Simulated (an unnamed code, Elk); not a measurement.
# Deep levels in TaS₂

```yaml
crystal:
  lattice:
    - [3.35000, 0.00000, 0.00000]
    - [-1.67500, 2.90119, 0.00000]
    - [0.00000, 0.00000, 5.86000]
  atoms:
    - { symbol: Ta, position: [0.00000, 0.00000, 0.00000] }
    - { symbol: S, position: [0.33333, 0.66667, 0.25000] }
    - { symbol: S, position: [0.66667, 0.33333, 0.75000] }
```

Atoms are numbered in the order listed.

Conventional cell: a = 3.350 Å, b = 3.350 Å, c = 5.860 Å, α = 90.00°, β = 90.00°, γ = 120.00°. Ta (atom 1) has 6 S at 2.43 Å as nearest neighbours. S (atom 2) has 3 Ta at 2.43 Å as nearest neighbours.

The cell comes from COD entry 1537360, which wasn't checked; take it as a given geometry. It differs from other determinations.

Spin polarisation is left out, and whether a magnetic state lies lower isn't shown here.

Theory: DFT, PBE, all-electron APW+lo, Dirac cores, scalar-relativistic bands in Elk 11.2.3 with local patches.

Settings: a Γ-centred 8×8×4 k mesh, Fermi–Dirac smearing of 0.0272 eV, R·Kmax = 8 on the mean sphere radius, lmax = 10, no spin polarisation; local orbitals for empty d or f shells were added to the species files; the unnamed code's LAPW agrees with Elk's plain run of this crystal in finding no gap (where the two part, Elk's levels and gaps are left out).

Levels are Kohn–Sham eigenvalues in eV below the Fermi level. Cores are solved by the Dirac equation on point nuclei, without Breit or QED terms; the bands are scalar-relativistic. These are initial-state values: measured binding energies are usually larger (except deep s levels of the heaviest atoms), while splittings and shifts carry over better.

Ta1 (sphere radius 2.36 bohr, 70.40 e inside): 1s 67276.4, 2s 11547.9, 2p1/2 11034.8, 2p3/2 9764.5, 3s 2642.2, 3p1/2 2414.5, 3p3/2 2141.0, 3d3/2 1757.13, 3d5/2 1697.57, 4s 535.48, 4p1/2 441.64, 4p3/2 378.66, 4d3/2 224.62, 4d5/2 213.05

Task: List the core levels of S2.

Result: 1s 2399.7, 2s 205.90, 2p1/2 151.51, 2p3/2 150.25.

Task: What are the spin–orbit splittings of the core shells of Ta1?

Result: 2p 1270.3 eV, 3p 273.5 eV, 3d 59.6 eV, 4p 63.0 eV, 4d 11.6 eV.

Shifts from these values (positive: deeper below the Fermi level) under changes of the run:

| change | Ta1 1s (eV) | Ta1 4d5/2 (eV) | S2 1s (eV) | S2 2p3/2 (eV) |
| --- | --- | --- | --- | --- |
| volume scaled by 0.94 | -0.26 | -0.23 | -0.01 | +0.03 |
| volume scaled by 0.98 | -0.08 | -0.07 | 0.00 | +0.01 |
| volume scaled by 1.01 | +0.04 | +0.04 | 0.00 | 0.00 |
| volume scaled by 1.04 | +0.16 | +0.14 | +0.01 | -0.01 |
| volume scaled by 0.96 | -0.17 | -0.15 | -0.01 | +0.02 |
| volume scaled by 0.99 | -0.04 | -0.04 | 0.00 | 0.00 |
| volume scaled by 1.02 | +0.08 | +0.07 | 0.00 | -0.01 |
| volume scaled by 1.06 | +0.23 | +0.21 | +0.01 | -0.02 |

Wall-clock times with 3 atoms in the input: unnamed code, 41 s, on one thread. The unnamed code was a development build.
